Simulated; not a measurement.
**One run on MnPd (P4/mmm): start Mn1↑ Mn2↓; exchange couplings and spin waves by the force theorem**

The calculation used an electronic-structure code, DFT, PBE, PAW with the program's default frozen-core files, scalar-relativistic.

Command: `dft run input.yaml --threads 2 --pin off --max-ram 6144MiB --backend cpu --events-out ev --progress --plain --runs-dir out`

```yaml
crystal:
  lattice:
    - [2.877, 0.0, 0.0]
    - [0.0, 2.877, 0.0]
    - [0.0, 0.0, 7.17]
  atoms:
    - { symbol: Mn, position: [0.0, 0.0, 0.0], spin: 3.9 }
    - { symbol: Mn, position: [0.0, 0.0, 0.5], spin: -3.9 }
    - { symbol: Pd, position: [0.5, 0.5, 0.25] }
    - { symbol: Pd, position: [0.5, 0.5, 0.75] }
magnetization:
  spin_polarized: true
kpoints:
  mp_grid: { grid: [9, 9, 4] }
scf:
  occupations: { method: fermi_dirac, width: 0.05 }
  lower_state_search: "off"
hamiltonian:
  xc: pbe
  pseudopotentials: { kind: paw }
output:
  eigenvalues: false
  eigenstates:
    nscf_kmesh: { grid: [9, 9, 4] }
    top_band: c45
    exchange_couplings: { magnetic: [{ species: Mn }] }
  write_density: true
  write_potential: true
  elf: true
  volumetric_format: npy
```

Log:

```
settings of this run that can trade accuracy for cost: output.eigenvalues: false. Do not mix this run's numbers with those of runs without the same settings; the input reference describes each key
Engine: dft
Pseudopotentials: kind: paw
Pseudopotential: Mn, paw, valence charge 15, recommended cutoff 420 eV (normal), Mn.paw
Pseudopotential: Pd, paw, valence charge 18, recommended cutoff 420 eV (normal), Pd.paw
Functional definition: PBE
  parameter kappa = 0.804
  parameter beta = 0.06672455060314922
  exchange = pbe_x(kappa = kappa, mu = beta*pi^2/3)
  correlation = pbe_c(beta = beta)
Crystal: 4 atoms, lattice volume = 59.347 Å³
Basis set: ecut = 420 eV, 1155 PW (Γ)
Bands: 45, of which v1, the nominal top of the filled ones, is band 33 counted from 1 (32 counted from 0)
Symmetry: 16 space group operations
Space group: P4/mmm (ITA 123), of the structure as read, at distance tolerance 3.9e-5 Å
Magnetic group: BNS 123.348 (UNI 1008), of the structure as read, at distance tolerance 3.9e-5 Å
k-points: 45 of 324
Non-local potential: Mn, projectors of the file, l = 0: 3, l = 1: 2, l = 2: 3, l = 3: 1
Non-local potential: Pd, projectors of the file, l = 0: 2, l = 1: 2, l = 2: 2, l = 3: 1
PAW form: soft (Blöchl's): semilocal exchange-correlation on the pseudo side does not see the compensation charge
PAW one-centre angular grid: Mn, 590 points (default); XC on 64 Gauss nodes
PAW one-centre angular grid: Pd, 590 points (default); XC on 64 Gauss nodes
Initial density: superposition of atomic densities (chi_scale 0.1, normalization cell)
Starting moments: Σ|m| = 7.8 μB on 2 of 4 sites
Starting magnetic order: antiferromagnet; a translation exchanges its spin sublattices: spin-degenerate at every k-point
Initial wavefunctions: pseudopotential atomic-orbital guess
Functional: x = pbe(κ = 0.804, μ = 0.2195149727645171), c = pbe(β = 0.06672455060314922)
SCF iter   1: F=—  HF=-21757.287112 eV  |F-HF|=—  |Δ(HF+E_count)|=         —  Δρ=2.72e-1 (↑2.72e-1 ↓2.72e-1)  dr2=2.21e2  dr2_m=6.97e0  M=0.000 μB ∫|m|=3.867 μB  β_m=0.30  ethr=3.10e-3  ⟨swp⟩=5.7  Hψ=6870  notcnv=0  defer=27
preconditioner: auto → Kerker (q_TF=auto, 2.777 Å⁻¹)  [metal: Δε(μ)=0.004 eV  Ē_g=7.829 eV  σ=0.050 eV  W_gap=0.02  n_scr=18 (ndim 8)  ℏωp=28.1 eV  f_vac=0.000  D(μ)=7.26/eV (n_scr^D=94)]
spin=Collinear: Kerker preconditioning applied to the charge; magnetization (m = ρ↑ − ρ↓) channel mixes plain (no charge-response kernel on spin).
SCF iter   2: F=—  HF=-21748.322814 eV  |F-HF|=—  |Δ(HF+E_count)|=    8.96e0  Δρ=1.35e-1 (↑1.35e-1 ↓1.35e-1)  dr2=3.44e1  dr2_m=9.33e-1  M=0.000 μB ∫|m|=7.029 μB  β_m=0.30  ethr=3.10e-3  ⟨swp⟩=4.0  Hψ=5095  notcnv=0  defer=107
SCF iter   3: F=—  HF=-21744.164930 eV  |F-HF|=—  |Δ(HF+E_count)|=    4.16e0  Δρ=4.10e-2 (↑4.10e-2 ↓4.10e-2)  dr2=2.32e0  dr2_m=1.50e-1  M=0.000 μB ∫|m|=8.070 μB  β_m=0.30  ethr=3.10e-3  ⟨swp⟩=3.2  Hψ=4028  notcnv=0  defer=201
Mixer restart at iter 3: flushing history
spin-set hold released at iteration 3 (the charge has settled, or the pull on large starting moments outlasts its swing): the magnetisation degrees of freedom join the quasi-Newton model from the next iteration; the mixer history was flushed
SCF iter   4: F=—  HF=-21743.900143 eV  |F-HF|=—  |Δ(HF+E_count)|=   2.65e-1  Δρ=2.33e-2 (↑2.33e-2 ↓2.33e-2)  dr2=2.77e-1  dr2_m=2.00e-1  M=0.000 μB ∫|m|=8.128 μB  β_m=0.36  ethr=3.10e-3  ⟨swp⟩=2.2  Hψ=2926  notcnv=0  defer=189
SCF iter   5: F=—  HF=-21743.917512 eV  |F-HF|=—  |Δ(HF+E_count)|=   1.74e-2  Δρ=1.77e-2 (↑1.77e-2 ↓1.77e-2)  dr2=9.72e-2  dr2_m=1.29e-1  M=0.000 μB ∫|m|=8.225 μB  β_m=0.44  ethr=4.20e-4  ⟨swp⟩=2.0  Hψ=2153  notcnv=0  defer=189
SCF iter   6: F=—  HF=-21743.959510 eV  |F-HF|=—  |Δ(HF+E_count)|=   4.20e-2  Δρ=6.26e-3 (↑6.26e-3 ↓6.26e-3)  dr2=1.83e-2  dr2_m=1.62e-2  M=0.000 μB ∫|m|=8.340 μB  β_m=0.61  ethr=1.47e-4  ⟨swp⟩=2.4  Hψ=3086  notcnv=0  defer=189
SCF iter   7: F=—  HF=-21743.964095 eV  |F-HF|=—  |Δ(HF+E_count)|=   4.59e-3  Δρ=8.21e-4 (↑8.21e-4 ↓8.21e-4)  dr2=5.91e-4  dr2_m=5.87e-5  M=0.000 μB ∫|m|=8.411 μB  β_m=0.77  ethr=2.77e-5  ⟨swp⟩=2.0  Hψ=2963  notcnv=0  defer=189
SCF iter   8: F=—  HF=-21743.964379 eV  |F-HF|=—  |Δ(HF+E_count)|=   2.84e-4  Δρ=3.72e-4 (↑3.72e-4 ↓3.72e-4)  dr2=1.75e-4  dr2_m=2.52e-5  M=0.000 μB ∫|m|=8.409 μB  β_m=0.88  ethr=8.95e-7  ⟨swp⟩=2.2  Hψ=3372  notcnv=0  defer=189
SCF iter   9: F=—  HF=-21743.964385 eV  |F-HF|=—  |Δ(HF+E_count)|=   6.38e-6  Δρ=8.02e-5 (↑8.02e-5 ↓8.02e-5)  dr2=1.56e-5  dr2_m=3.70e-7  M=0.000 μB ∫|m|=8.413 μB  β_m=0.94  ethr=2.65e-7  ⟨swp⟩=2.2  Hψ=2622  notcnv=0  defer=189
SCF iter  10: F=—  HF=-21743.964382 eV  |F-HF|=—  |Δ(HF+E_count)|=   3.25e-6  Δρ=4.22e-5 (↑4.22e-5 ↓4.22e-5)  dr2=5.06e-6  dr2_m=5.77e-8  M=0.000 μB ∫|m|=8.413 μB  β_m=0.97  ethr=2.37e-8  ⟨swp⟩=1.0  Hψ=1864  notcnv=0  defer=189
SCF iter  11: F=-21743.964381 eV  HF=-21743.964381 eV  |F-HF|=4.40e-9  |Δ(HF+E_count)|=   6.46e-7  Δρ=5.17e-6 (↑5.17e-6 ↓5.17e-6)  dr2=2.27e-8  dr2_m=8.89e-9  M=0.000 μB ∫|m|=8.413 μB  ethr=1.52e-10  ⟨swp⟩=8.3  Hψ=8147  notcnv=0
SCF 1 converged in 11 iterations: F = -21743.964381 eV  dr2 = 2.27e-8
  greatest PAW one-centre occupation: 1.002 electrons in one spin orbital (limit 2), on the Mn atom at site 1 (counted from 0), in its partial waves of l = 1
NSCF: frozen V_eff on 45 k-points
Exchange couplings: 0 of 2 parts done
Exchange couplings: 1 of 2 parts done
Exchange couplings: 0 of 4 parts done
Exchange couplings: 1 of 4 parts done
Exchange couplings: 2 of 4 parts done
Exchange couplings: 3 of 4 parts done
SCF converged after 11 iterations
Magnetization: 0.0000 μB (33.0000 up, 33.0000 down)
Absolute magnetization: 8.4255 μB (∫|ρ↑−ρ↓|, with the PAW one-centre terms)
Spin contamination: 4.4100 ħ² per cell (⟨S²⟩ above its minimum at these occupations)
Per-site moments (μB) at R_I (Å): [(3.9079097510742216, 1.1184472353411168), (-3.9079097510742207, 1.1184472353411166), (-1.9962979079019981e-16, 1.1184472353411168), (2.254926422937534e-16, 1.1184472353411166)]
Free energy (F): -21743.964381 eV
Harris-Foulkes:  -21743.964381 eV  (|F-HF|=4.40e-9)
Internal energy: -21743.943393 eV  (E = F + TS)
E sigma→0 (E₀):  -21743.953887 eV
Entropy (-TS):   -0.020988 eV (-5.247 meV/atom)
Fermi energy:    17.459370 eV
--- Per-component energies (eV) ---
  E_band       = -782.677040
  E_kinetic    = 1628.665162
  E_local      = -7389.015761  (includes V_loc(G=0)·N_el)
  E_nonlocal   = 929.295508
  E_hartree    = 3013.455785
  E_xc         = -562.675337
  E_vxc        = -711.456471  (∫ρ·V_xc dr)
  E_paw        = -10107.892492  (= ΣΔE_a)
  E_vpaw       = -1267.080083  (= ΣTr[D̂ρ^β])
  E_aug_tail   = 0.000390  (compensation charges beyond the density's cutoff)
  E_ewald      = -9255.776648
  E_smearing   = -0.020988  (= −TS)
  E_closure    = -0.000000  (closes the sum)
  Σ components = -21743.964381   (vs F -21743.964381, Δ=0.00e0)
--- Band table (eV; the first three rows and the last of 90) ---
  k-point 0 ↑: bands = ["-67.1791", "-67.1785", "-63.7305", "-59.4850", "-32.9764", "-32.9637", "-32.8157", "-32.8157", "-32.8051", "-32.8051", "-32.4413", "-32.4413", "-32.4078", "-28.2805", "-28.2692", "-28.2692", "9.6819", "12.0669", "12.1839", "12.4909", "12.8513", "13.1819", "14.4329", "14.4596", "14.4596", "15.0422", "15.0422", "15.3745", "15.6956", "15.8888", "15.9424", "16.2114", "16.2114" …
  k-point 1 ↑: bands = ["-67.1790", "-67.1786", "-63.7305", "-59.4850", "-32.9778", "-32.9623", "-32.8152", "-32.8152", "-32.8055", "-32.8055", "-32.4413", "-32.4413", "-32.4078", "-28.2805", "-28.2692", "-28.2692", "9.8855", "11.4310", "12.2812", "12.5379", "12.9310", "13.0904", "14.4657", "14.4657", "14.4903", "15.0142", "15.0142", "15.3860", "15.7255", "15.9089", "16.2575", "16.2575", "16.3765" …
  k-point 2 ↑: bands = ["-67.1789", "-67.1788", "-63.7305", "-59.4850", "-32.9789", "-32.9611", "-32.8148", "-32.8148", "-32.8061", "-32.8061", "-32.4413", "-32.4413", "-32.4078", "-28.2806", "-28.2692", "-28.2692", "10.3134", "10.7358", "12.3434", "12.6021", "12.9152", "12.9859", "14.4722", "14.4722", "14.5436", "14.9871", "14.9871", "15.3985", "15.7497", "15.8770", "16.3030", "16.3030", "16.3972 …
  k-point 44 ↓: bands = ["-67.1595", "-67.1595", "-63.7163", "-59.4690", "-32.9429", "-32.9408", "-32.9345", "-32.9325", "-32.9264", "-32.9251", "-32.5072", "-32.5072", "-32.4124", "-28.3528", "-28.3526", "-28.2649", "12.3268", "12.5598", "12.8827", "12.8900", "12.9169", "13.3282", "13.3313", "14.0172", "15.3652", "15.3924", "16.0415", "16.0514", "16.1918", "16.4655", "16.7165", "17.2078", "17.669 …
settings of this run that can trade accuracy for cost: output.eigenvalues: false. Do not mix this run's numbers with those of runs without the same settings; the input reference describes each key
```

exchange_couplings.tsv:

```
# site	partner	cell_1	cell_2	cell_3	displacement_x_ang	displacement_y_ang	displacement_z_ang	distance_ang	coupling_mev
# format = dft-exchange-couplings/3
# nscf_kmesh_grid = 9 9 4
# n_bands = 78
# mesh_fermi_ev = 17.459
# occupation_method = fermi_dirac
# smearing_width_ev = 0.05
# xc_rung = gga
# a1_ang = 2.877 0 0
# a2_ang = 0 2.877 0
# a3_ang = 0 0 7.17
# atom = 0 Mn magnetic 0 0 0 4.2428 7.8863 0.036809 -
# atom = 1 Mn magnetic 0 0 0.5 -4.2428 7.8863 0.036809 -
# atom = 2 Pd relaxed 0.5 0.5 0.25 7.0568e-13 0.020617 -0.00020478 -
# atom = 3 Pd relaxed 0.5 0.5 0.75 7.0836e-13 0.020617 -0.00020478 -
# moments = constrained
# kernel_scale = 0.9996
# constrained_moments_mub = 3.8931 -3.8931
# turning_moments_mub = 4.3148 -4.3148
# rigid_open_turn_ev = 0.023926
# field_residual = 0.0040448
# moved_by_upper_bands = 0.0021159
# mean_field_moved_by_upper_bands = 0.00073097
# mean_field_temperature_k = 1905.6
# mean_field_q_frac = 0.44444 0.44444 0
# no_ordering_temperature = state_not_lowest
# no_stiffness = no_net_moment
# whole_within_ang = 12.946
0	0	-1	0	0	-2.877	0	0	2.877	-39.077
0	0	0	-1	0	0	-2.877	0	2.877	-39.077
0	0	0	1	0	0	2.877	0	2.877	-39.077
0	0	1	0	0	2.877	0	0	2.877	-39.077
1	1	-1	0	0	-2.877	0	0	2.877	-39.077
1	1	0	-1	0	0	-2.877	0	2.877	-39.077
1	1	0	1	0	0	2.877	0	2.877	-39.077
1	1	1	0	0	2.877	0	0	2.877	-39.077
0	1	0	0	-1	0	0	-3.585	3.585	15.13
0	1	0	0	0	0	0	3.585	3.585	15.13
1	0	0	0	0	0	0	-3.585	3.585	15.13
1	0	0	0	1	0	0	3.585	3.585	15.13
0	0	-1	-1	0	-2.877	-2.877	0	4.0687	1.8872
0	0	-1	1	0	-2.877	2.877	0	4.0687	1.8872
0	0	1	-1	0	2.877	-2.877	0	4.0687	1.8872
0	0	1	1	0	2.877	2.877	0	4.0687	1.8872
1	1	-1	-1	0	-2.877	-2.877	0	4.0687	1.8872
[...]
```

In the table E = −Σ J e_i·e_j over ordered pairs, so positive J favours parallel moments; the file's long notes are left out. Convergence in k wasn't tested.

Site moments (μB): Mn1 3.91, Mn2 -3.91, Pd3 0.00, Pd4 0.00. Cell moment 0.00 μB.

The magnetic group in the log treats spin as a scalar label, without spin–orbit coupling.

The runs typed with the search for lower states off end where their start leads. None of this fixes the real material's magnetic order: only patterns that fit the cell were computed, without spin fluctuations and on one mesh and smearing, with a functional that can overstate moments.

It took 54 s on 2 threads of AMD EPYC 9R45 96-Core Processor (Zen 5), on a shared host, peak memory 1.1 GiB.
